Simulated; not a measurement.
Clean, relaxed (100) surface of Li, space group Im-3m (No. 229) (top face towards +c; atoms held fixed, by place in the list: 1, 2):

```
Li
1.0
     3.47709    0.00000    0.00000
     0.00000    3.47709    0.00000
     0.00000    0.00000   23.95419
Li
5
Cartesian
  1.7385 1.7385 8.5000
  0.0000 0.0000 10.2385
  1.7385 1.7385 11.9836
  0.0000 0.0000 13.7406
  1.7385 1.7385 15.6014
```

The calculation used an electronic-structure code, DFT r2SCAN, scalar-relativistic, plane waves, PAW. Settings: cutoff 500 eV, Γ-centred mesh 8×8×1 on the computed 5-atom cell, Gaussian smearing of 0.10 eV; no spin polarisation. The cell repeats along c with a dipole correction in the vacuum.

O (atom) is put at the hollow (over Li) at (0.00, 0.00) site, one adsorbate per 12.1 Å², and relaxed. E_ads counts from the clean slab and the free adsorbate (spin-polarised where it has unpaired electrons); negative means bound. Heights count from the highest slab atom after relaxation. Bonded neighbours lie within 1.25 times the sum of covalent radii (1.35 for H) and, on that scale, within 12 % of the closest. With the adsorbate the cell is lengthened along c to keep the vacuum.

Task: How strongly does it bind, and where does its anchoring atom end?

Result: -5.64 eV; at (0.00, 0.00), 1 bonded neighbour (Li).

Task: How high does its anchoring atom sit over the highest slab atom, and what is the shortest contact with the surface?

Result: -0.34 Å; O–Li 1.68 Å.

Task: The clean face has a work function of 2.92 eV. How does the adsorbate change it?

Result: By +2.31 eV.

Each end is the local minimum or symmetric point that its start leads to. The slab is only 7.0 Å thick, so the energies aren't converged with thickness.

For at least one of the starts the bottom face's work function also shifts by over 0.1 eV: the slab is too thin to screen the adsorbate, so the work functions aren't converged with thickness.

Spin polarisation was left out, and a magnetic state may lie lower.

Wall time of the runs, where recorded: r2SCAN cell relaxation, 6.7 s on one thread of Intel Xeon Platinum 8488C (Sapphire Rapids); r2SCAN relaxation (4 runs, 5 to 6 atoms), 55 s to 20 min each on one thread (processor not recorded); r2SCAN single point, 4.9 min on 8 threads (processor not recorded). Launch command of the longest: `dft run input.yaml --threads 1 --pin off --max-ram 3072MiB --backend cpu --events-out ev --progress --plain --runs-dir out`. Each time covers all that its run computed. Some hosts were shared, and the program was a development build.
